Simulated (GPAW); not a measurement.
# GaP (F-43m) in GPAW: a series of runs, part 3 of 3

GPAW 26.7.0.

## (5) One-shot levels of the hybrid HSE06, LDA

Input file run.py:

```python
import numpy as np
from ase.dft.bandgap import bandgap
from ase.io import write
from ase.spacegroup import crystal
from ase.units import GPa
from gpaw import GPAW, PW
from gpaw.hybrids import NonSelfConsistentHybridXCCalculator
from gpaw.hybrids.energy import non_self_consistent_energy

# Ga 4a
# P 4c
atoms = crystal(['Ga', 'P'],
                basis=[[0.0, 0.0, 0.0],
                       [0.25, 0.25, 0.25]],
                spacegroup=216, setting=1,  # F-43m
                cellpar=[5.4505, 5.4505, 5.4505, 90.0, 90.0, 90.0],
                primitive_cell=True)

calc = GPAW(mode=PW(500),
            xc='LDA',
            kpts={'size': (5, 5, 5), 'gamma': True},
            occupations={'name': 'fermi-dirac', 'width': 0.05},
            nbands=13,
            convergence={'density': 1e-05, 'energy': 1e-05, 'bands': 9, 'eigenstates': 1e-07},
            maxiter=150,
            txt='gpaw.txt')
atoms.calc = calc
energy = atoms.get_potential_energy()
forces = atoms.get_forces()
stress = atoms.get_stress()
calc.write('gs.gpw')
write('result.traj', atoms)
print(f'Energy: {energy:.6f} eV')
print('Forces (eV/A):')
print(forces.round(4))
print('Stress (GPa):', (stress / GPa).round(3))
print('Fermi level:', round(calc.get_fermi_level(), 4), 'eV')
print(f'Gap: {bandgap(calc)[0]:.4f} eV, direct: {bandgap(calc, direct=True)[0]:.4f} eV')

for xc in ['HSE06', 'YS-PBE0', 'EXX']:
    e = non_self_consistent_energy(calc, xc).sum()
    print(f'{xc} energy on these orbitals: {e:.6f} eV')
    nsc = NonSelfConsistentHybridXCCalculator.from_dft_calculation(
        calc.dft, xc, log=f'levels-{xc}.txt')
    dft_skn, hyb_skn = nsc.calculate(calc.dft.ibzwfs, 0, 9)
    np.savetxt(f'levels-{xc}.dat', hyb_skn.reshape((-1, hyb_skn.shape[-1])), fmt='%.4f')
```

Potentials or basis: the program's PAW data sets (release 1.2.1) made for this functional, pw.

Run with:

```bash
$ OMP_NUM_THREADS=1 python run.py
```

gpaw.txt:

```text
__  _  _
 | _ |_)|_||  |
 |__||  | ||/\| - 26.7.0

Input parameters:
  mode=PW(ecut=500.0),
  convergence={'density': 1e-05, 'energy': 1e-05, 'bands': 9, 'eigenstates': 1e-07},
  kpts=MonkhorstPack(size=(5, 5, 5), gamma=True),
  maxiter=150,
  nbands=13,
  occupations=Occupations(name='fermi-dirac', width=0.05),
  xc=XC(name='LDA')

Diagonalizing LCAO Hamiltonian
Converting LCAO to pw mode

           P

       Ga

Atoms  # Å, Bohr magnetons
|   | symbol |        x |        y |        z |    initial magnetic moments |
|---|--------|----------|----------|----------|-----------------------------|
| 0 |     Ga | 0.000000 | 0.000000 | 0.000000 | ( 0.0000,  0.0000,  0.0000) |
| 1 |      P | 1.362625 | 1.362625 | 1.362625 | ( 0.0000,  0.0000,  0.0000) |

Unit cell  # Å
| periodic |        x |        y |        z |  lengths |    angles |
|----------|----------|----------|----------|----------|-----------|
|      yes | 0.000000 | 2.725250 | 2.725250 | 3.854086 | 60.000000 |
|      yes | 2.725250 | 0.000000 | 2.725250 | 3.854086 | 60.000000 |
|      yes | 2.725250 | 2.725250 | 0.000000 | 3.854086 | 60.000000 |

Number of symmetries: 24
Symmetry operations  # r_c * U_cc + t_c -> r_c
|    | kind |            matrix            |
|----|------|------------------------------|
|  0 |  E   |  1, 0, 0,  0, 1, 0,  0, 0, 1 |
|  1 |  σ   |  1, 0, 0,  0, 0, 1,  0, 1, 0 |
|  2 |  σ   |  1, 0,-1,  0, 1,-1,  0, 0,-1 |
|  3 |  C3  |  1, 0,-1,  0, 0,-1,  0, 1,-1 |
|  4 |  C3  |  1,-1, 0,  0,-1, 1,  0,-1, 0 |
|  5 |  σ   |  1,-1, 0,  0,-1, 0,  0,-1, 1 |
|  6 |  σ   |  0, 1, 0,  1, 0, 0,  0, 0, 1 |
|  7 |  C3  |  0, 1, 0,  0, 0, 1,  1, 0, 0 |
[... 148 lines left out ...]
|iter:   1| |  -10.538115 | +1.44 |       |
|iter:   2| |  -10.500409 | -0.01 | -0.84 |
|iter:   3| |  -10.315981 | -1.21 | -0.87 |
|iter:   4| |  -10.313436 | -3.19 | -1.55 |
|iter:   5| |  -10.313353 | -4.28 | -2.14 |
|iter:   6| |  -10.313369 | -5.73 | -2.81 |
|iter:   7| |  -10.313369c| -7.10c| -3.80 |
|iter:   8| |  -10.313369c| -7.41c| -4.30 |
|iter:   9| |  -10.313369c| -8.32c| -5.49c|

Converged in 9 steps
Energy contributions relative to reference atoms: (reference = -62080.661910)

Energy contributions:
  Kinetic:          24.276314
  Coulomb:         -21.405730
  Zero:              0.013416
  External:          0.000000
  Xc:              -13.197369
  Entropy:          -0.000000
  Spinorbit:         0.000000
  ----------------------------
  Free energy:     -10.313369
  Extrapolated:    -10.313369

dipole moment: (-17.054456, -17.054456, -17.054456)  # |e|*Ang

Fermi level: 5.443
Eigenvalues  # (at kpt = [0.000, 0.000, 0.000])
| band index |      eig [eV] | occ [0-2] |
|------------|---------------|-----------|
|          0 |        -7.765 |     2.000 |
|          1 |         4.730 |     2.000 |
|          2 |         4.730 |     2.000 |
|          3 |         4.730 |     2.000 |
|          4 |         6.410 |     0.000 |
|          5 |         8.551 |     0.000 |
|          6 |         8.551 |     0.000 |
|          7 |         8.551 |     0.000 |
|          8 |        13.269 |     0.000 |
|          9 |        14.436 |     0.000 |
|         10 |        14.436 |     0.000 |
|         11 |        16.999 |     0.000 |
|         12 |        16.999 |     0.000 |

Gap: 1.464 eV
Transition (v -> c):
  (s=0, k=0, n=3, [0.00, 0.00, 0.00]) -> (s=0, k=7, n=4, [0.40, 0.40, 0.00])
Direct/indirect transitions are different
Direct gap: 1.681 eV
Transition at: (s=0, k=0, n=3, [0.00, 0.00, 0.00])

Forces  # eV/Ang
|        x |        y |        z |
|----------|----------|----------|
| -0.00000 | -0.00000 | -0.00000 |  # Ga   0
| -0.00000 |  0.00000 | -0.00000 |  # P    1

Stress tensor  # eV/Ang^3
|        x |         y |         z |
|----------|-----------|-----------|
| 0.004074 |  0.000000 |  0.000000 |
| 0.000000 |  0.004074 | -0.000000 |
| 0.000000 | -0.000000 |  0.004074 |

# Writing to gs.gpw (mode='')
```

stdout:

```text
Energy: -10.313369 eV
Forces (eV/A):
[[-0. -0. -0.]
 [-0.  0. -0.]]
Stress (GPa): [ 0.653  0.653  0.653 -0.     0.     0.   ]
Fermi level: 5.4432 eV
Gap: 1.4643 eV, direct: 1.6805 eV
IBZ(<points: 10, symmetries: 24>)
Occupied bands: 4
DFT energy: -10.313368833792916 eV
minus DFT-XC energy: 13.197368923330531 eV
Core-core contribution:           -638.996
Valence-core contribution:          -5.070
Valence-valence contribution:      -11.614
HSE06 energy on these orbitals: -133.201245 eV
IBZ(<points: 10, symmetries: 24>)
Occupied bands: 4
DFT energy: -10.313368833792916 eV
minus DFT-XC energy: 13.197368923330531 eV
Core-core contribution:           -638.996
Valence-core contribution:          -5.070
Valence-valence contribution:      -11.228
YS-PBE0 energy on these orbitals: -466.403595 eV
IBZ(<points: 10, symmetries: 24>)
Occupied bands: 4
DFT energy: -10.313368833792916 eV
minus DFT-XC energy: 13.197368923330531 eV
Core-core contribution:          -2555.984
Valence-core contribution:         -20.282
Valence-valence contribution:      -59.375
EXX energy on these orbitals: -62.994210 eV
```

What came out:

- Free energy: -10.3134 eV
- Pressure: -0.7 GPa
- Band gap on the k mesh: 1.46 eV, indirect (least direct gap 1.68 eV)
- Band gap of the one-shot hybrid: 2.29 eV
- Direct band gap of the one-shot hybrid: 2.71 eV

Levels at points of the mesh, in eV from the valence-band top:
| k point | band 1 | band 2 | band 3 | band 4 | band 5 | band 6 | band 7 | band 8 |
| --- | --- | --- | --- | --- | --- | --- | --- | --- |
| (0.00, 0.00, 0.00) | -12.49 | 0.00 | 0.00 | 0.00 | 1.68 | 3.82 | 3.82 | 3.82 |

Band gaps from one-shot exact exchange on these states (eV): hse06 2.29, ys_pbe0 2.37, hf 7.00

Caveat: the k mesh is coarse; the cutoff is short for stress and forces, so pressures can be off by a GPa or more; energy and the plain gap are those of the semilocal run; the hybrids' values are one shot on its orbitals and mesh; an odd mesh through Γ misses points on the zone boundary, where band edges often lie.

## (6) Overview

| task | level | potentials or basis | spin | k mesh | cutoff (eV) | band path | band points | spin axis theta (degrees) | spin axis phi (degrees) | soc after scf | gap on the mesh (eV) | pressure (GPa) |
| --- | --- | --- | --- | --- | --- | --- | --- | --- | --- | --- | --- | --- |
| equation of state | mBEEF | GPAW PAW data sets (gpaw-data 1.2.1), pw | off | 8 × 8 × 8 | 600 | - | - | - | - | - | - | - |
| equation of state | RPBE+D3(BJ) | the program's PAW data sets (release 1.2.1) made for this functional, pw | off | 8 × 8 × 8 | 600 | - | - | - | - | - | - | - |
| band structure | PBEsol | PAW data sets generated in the run's folder for this functional, pw | SOC, no magnetisation | 8 × 8 × 8 | 600 | GXWKGLUWLK,UX | 60 | 0 | 0 | second variation | 1.50 | 1.5 |
| one-shot levels of the hybrid HSE06 | LDA | the program's PAW data sets (release 1.2.1) made for this functional, pw | off | 5 × 5 × 5 | 500 | - | - | - | - | - | 1.46 | -0.7 |

Alike in all rows: cell as given; smearing fermi-dirac 0.05 eV.

Caveats: the PAW data sets were made with another functional, which shifts forces and pressure a little (some runs); spin-orbit coupling was added after a scalar SCF, so levels and gaps hold it while energy, forces, pressure and moments don't (some runs); this program's spin-orbit splittings come out too wide for heavy elements (some runs); the cutoff is short for stress and forces, so pressures can be off by a GPa or more (some runs); energy and the plain gap are those of the semilocal run (some runs).

Total energies depend on the potentials used, so only differences within one code and one set of settings carry meaning.

## (7) Comparison with measurements

Step 3. Against the measured bulk modulus of GaP, 87.5 GPa (“Phosphorous dimerization in GaP at high pressure”, 2017, arxiv:1709.06667), the calculated 99 GPa is off by +13.5 %. The fit is for a static lattice scaled at fixed shape and fixed fractional positions.

Step 4. Measured gap of GaP: 2.34 eV (indirect; 10 K; quoted in “Stacking defects in GaP nanowires: Electronic structure and optical properties”, 2018, arxiv:1810.01194). This calculation gives 1.46 eV (-0.88 eV). The value is that of PBEsol, without temperature or zero-point motion. Semilocal functionals fall short of measured gaps as a rule.

Step 5. The gap isn't set beside the deposited one, since this odd mesh misses points on the zone boundary.
